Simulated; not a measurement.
A plane-wave DFT run (scalar-relativistic PAW potentials unless the input names others): input and command.

```yaml
crystal:
  lattice:
    - [2.2538093433, -2.0600759655, 0.0011433247]
    - [2.2128921781, 2.0153964401, 0.001716165]
    - [-0.3466920518, 0.0039129238, 3.0044070026]
  atoms:
    - { symbol: Hg, position: [0.5, 0.5, 0.5] }
basis:
  ecutwfc: "30 meV"
kpoints:
  mp_grid: { grid: [12, 12, 12] }
hamiltonian:
  xc: pbe
scf:
  occupations: { method: gaussian, width: 0.1 }
  max_iter: 100
output:
  forces: true
  eigenvalues: true
  stress: true
```

```bash
dft run input.yaml --threads 1 --pin off --max-ram 1331MiB --backend cpu --events-out ev --progress --plain --runs-dir out
```

What is wrong with this input?

The program refuses it, because of a cutoff in the wrong unit (basis.ecutwfc: 420 → "30 meV"). With the sound run's settings it is accepted.

Abridged log:
```
Error: inconsistent input (basis.ecutwfc, kpoints): the smallest per-k basis holds n_pw = 0 plane waves (k-point 1, counted from 0 among those solved) but the deck needs at least 11 band(s) per channel, and no run solves more bands than the smallest per-k basis has plane waves; raise basis.ecutwfc until the smallest per-k basis, which caps the automatic band count, holds at least 11 plane waves
```